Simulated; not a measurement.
Crystal: NiH2O2.

```xyz
5
Lattice="3.1268 0.0000 0.0000 -1.5634 2.7079 0.0000 0.0000 0.0000 4.6060" Properties=species:S:1:pos:R:3 pbc="T T T"
Ni    0.0000    0.0000    0.0000
O     1.5634    0.9026    3.6143
O     0.0000    1.8053    0.9917
H     1.5634    0.9026    2.5163
H     0.0000    1.8053    2.0897
```

Program: an electronic-structure code. Alike in all runs: potentials or basis built-in PAW; cell as given; k mesh 10 × 10 × 6; cutoff (eV) 420. Hardware: 2 threads of Arm Neoverse N1, on a shared host.

Question: Order these runs on this cell by their wall time, lowest first.
A. task Born charges and dielectric tensor; level BPBE+D4; spin collinear, ferromagnetic start; smearing gaussian 0.01 eV; driver chain
B. task atomic charges; level SVWN5; spin collinear, ferromagnetic start; smearing tetrahedron; driver chain
C. task single point; level PBE+D3(BJ)-ATM+U; spin collinear, program default start; U Ni d U = 3 eV; smearing cold 0.05 eV; double counting fll; hubbard projectors ortho-atomic (the default)

Answer: C (11 s), B (50 s), A (350 s).

Caveats: a cell with one magnetic atom can't hold antiferromagnetic order, which such compounds often take; the magnetic or orbital state may not be the lowest (some runs); with tetrahedron occupations forces and stress needn't match the slope of the energy (some runs); the dispersion damping was fitted for another functional or another form of the correction (some runs).
